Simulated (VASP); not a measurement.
## MoSe2: dielectric tensor with PBE

The system is MoSe2, a slab with vacuum.

```xyz
6
Lattice="3.3211 0.0000 0.0000 -1.6605 2.8761 0.0000 0.0000 0.0000 22.8938" Properties=species:S:1:pos:R:3 pbc="T T T"
Mo    0.0000    1.9174   19.5047
Mo    1.6605    0.9587    3.3891
Se    1.6605    0.9587   17.8517
Se    0.0000    1.9174    1.7345
Se    1.6605    0.9587   21.1594
Se    0.0000    1.9174    5.0421
```

```yaml
Program: VASP 6.6.1
Task: dielectric tensor
Functional: PBE
Potentials_or_basis: VASP PAW PBE potentials, release 64 (Mo_sv, Se)
Cutoff: 520 eV
k_mesh: 9 × 9 × 2
Occupations: gaussian, width 0.02 eV
Spin: no spin polarisation
Further_INCAR_settings: ALGO = Fast; EDIFF = 1e-08
```

- Band gap on the k mesh: 1.28 eV, indirect (least direct gap 1.40 eV)
- Electronic dielectric tensor (diagonal): 9.91, 9.91, 1.96
- Born charges (mean of the diagonal): Mo -1.33; Se +0.70, +0.63 e

Levels at points of the mesh, in eV from the valence-band top:
```csv
k point,band 24,band 25,band 26,band 27,band 28,band 29
"(0.00, 0.00, 0.00)",-1.34,-0.47,0.00,2.69,2.69,2.71
"(0.00, 0.00, 0.50)",-1.34,-0.47,0.00,2.69,2.69,2.71
```

Electronic dielectric tensor:
```
9.91 0.00 0.00
0.00 9.91 0.00
0.00 0.00 1.96
```

Born effective charge tensors (e):
atom 1, Mo
```
-1.78  0.00  0.00
 0.00 -1.78  0.00
 0.00  0.00 -0.45
```
atom 2, Mo
```
-1.78  0.00  0.00
 0.00 -1.78  0.00
 0.00  0.00 -0.45
```
atom 3, Se
```
0.89 0.00 0.00
0.00 0.89 0.00
0.00 0.00 0.32
```
atom 4, Se
```
0.88 0.00 0.00
0.00 0.88 0.00
0.00 0.00 0.13
```
atom 5, Se
```
0.88 0.00 0.00
0.00 0.88 0.00
0.00 0.00 0.13
```
atom 6, Se
```
0.89 0.00 0.00
0.00 0.89 0.00
0.00 0.00 0.32
```

Wall time 61 min on 1 thread of Intel(R) Xeon(R) Platinum 8375C CPU @ 2.90GHz (Ice Lake), on a shared host, peak memory 0.99 GiB.
